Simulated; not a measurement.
**TaNbCu6S8: the band gap up the ladder of functionals**

An exercise on one series of results from a longer session: the logs are not shown, and one member is left open.

Code: an electronic-structure code. PAW datasets, plane waves. (Simulation; spin polarisation is off.)

### Starting point

The cell was relaxed beforehand with r2SCAN.

It is tetragonal, P-4m2 (No. 115); conventional cell a = 7.763 Å, c = 5.489 Å, 20.67 Å³ an atom. Around Ta lie 4 S at 2.31 Å; around Nb lie 4 S at 2.31 Å; around Cu lie 4 S at 2.35–2.36 Å; around Cu lie 4 S at 2.36 Å; around Cu lie 4 S at 2.35 Å.

As a file:

```xyz
16
Lattice="7.7628 0.0000 0.0000 0.0000 7.7628 0.0000 0.0000 0.0000 5.4889" Properties=species:S:1:pos:R:3 pbc="T T T"
Ta    3.8814    3.8814    0.0000
Nb    0.0000    0.0000    0.0000
Cu    1.9367    5.8261    0.0000
Cu    5.8261    1.9367    0.0000
Cu    1.9367    1.9367    0.0000
Cu    5.8261    5.8261    0.0000
Cu    0.0000    0.0000    2.7444
Cu    3.8814    3.8814    2.7444
S     3.8814    1.9984    4.1579
S     0.0000    5.8762    4.1545
S     3.8814    5.7643    4.1579
S     0.0000    1.8866    4.1545
S     5.8762    0.0000    1.3344
S     1.9984    3.8814    1.3309
S     1.8866    0.0000    1.3344
S     5.7643    3.8814    1.3309
```

Set-up of the first run:

The input, input.yaml:

```yaml
crystal:
  lattice:
    - [7.7627678038, 0.0, 0.0]
    - [0.0, 7.7627678038, 0.0]
    - [0.0, 0.0, 5.4888737923]
  atoms:
    - { symbol: Ta, position: [0.5, 0.5, 0.0] }
    - { symbol: Nb, position: [0.0, 0.0, 0.0] }
    - { symbol: Cu, position: [0.2494843161, 0.7505156839, 0.0] }
    - { symbol: Cu, position: [0.7505156839, 0.2494843161, 0.0] }
    - { symbol: Cu, position: [0.2494843161, 0.2494843161, 0.0] }
    - { symbol: Cu, position: [0.7505156839, 0.7505156839, 0.0] }
    - { symbol: Cu, position: [0.0, 0.0, 0.5] }
    - { symbol: Cu, position: [0.5, 0.5, 0.5] }
    - { symbol: S, position: [0.5, 0.2574380044, 0.7575205493] }
    - { symbol: S, position: [0.0, 0.756968373, 0.7568948943] }
    - { symbol: S, position: [0.5, 0.7425619956, 0.7575205493] }
    - { symbol: S, position: [0.0, 0.243031627, 0.7568948943] }
    - { symbol: S, position: [0.756968373, 0.0, 0.2431051057] }
    - { symbol: S, position: [0.2574380044, 0.5, 0.2424794507] }
    - { symbol: S, position: [0.243031627, 0.0, 0.2431051057] }
    - { symbol: S, position: [0.7425619956, 0.5, 0.2424794507] }
kpoints:
  mp_grid: { grid: [4, 4, 6] }
  band_path:
    path:
      - [[0.0, 0.0, 0.0], [-2.519149571892e-52, 0.5, 1.583401153503e-68], [0.5, 0.5, -4.332030633514e-34], [0.0, 0.0, 0.0], [1.334259969267e-50, -1.463173644241e-84, 0.5], [1.334259969267e-50, 0.5, 0.5], [0.5, 0.5, 0.5], [1.334259969267e-50, -1.463173644241e-84, 0.5]]
      - [[-2.519149571892e-52, 0.5, 1.583401153503e-68], [1.334259969267e-50, 0.5, 0.5]]
      - [[0.5, 0.5, -4.332030633514e-34], [0.5, 0.5, 0.5]]
    npoints: 10
hamiltonian:
  xc: pbe
scf:
  occupations: { method: fermi_dirac, width: 0.02 }
  n_extra_bands: 8
output:
  forces: true
  stress: true
  eigenvalues: true
  write_density: true
  write_potential: true
  elf: true
  volumetric_format: npy
```

Among the steps run: PBE band path; Single point with r2SCAN; HSE06 at the same geometry; PBE+SOC; PBE0.

One table of the session follows, with a row left open; its other results are not shown here.

```
  level  gap (eV)
    PBE      1.72
 r2SCAN      1.87
  HSE06      2.69
PBE+SOC      1.68
   PBE0         ?
```

Estimate the missing values for PBE0.

**Answer.** gap (eV): 3.41. In the column «gap (eV)» it is the highest.

Meshes: PBE 4×4×6, r2SCAN 4×4×6, HSE06 2×2×4, PBE+SOC 4×4×6, PBE0 2×2×4

The gap runs from 1.68 eV (PBE+SOC) to 3.41 eV (PBE0). Against HSE06, PBE is short by 0.97 eV, at 64 % of it, and r2SCAN 70 %. PBE0 lies 0.73 eV above HSE06, which differs from it by screening the long-range exchange.

To keep in mind: Warnings in the runs' records: stress scf threshold loose, stress exchange threshold loose.

Timing: 5 timed runs behind this (inputs of 16 atoms) needed 25 s to 3.7 min of wall time each (median 79 s), on one NVIDIA H100 GPU, with 2 threads of AMD EPYC 7R13 (Zen 3). Among them: PBE band structure, 25 s; r2SCAN single point, 27 s; HSE06 single point, 3.2 min; PBE0 single point, 3.7 min. The times give a sense of scale, and aren't a controlled comparison. The hosts were shared, and the program was a development build.
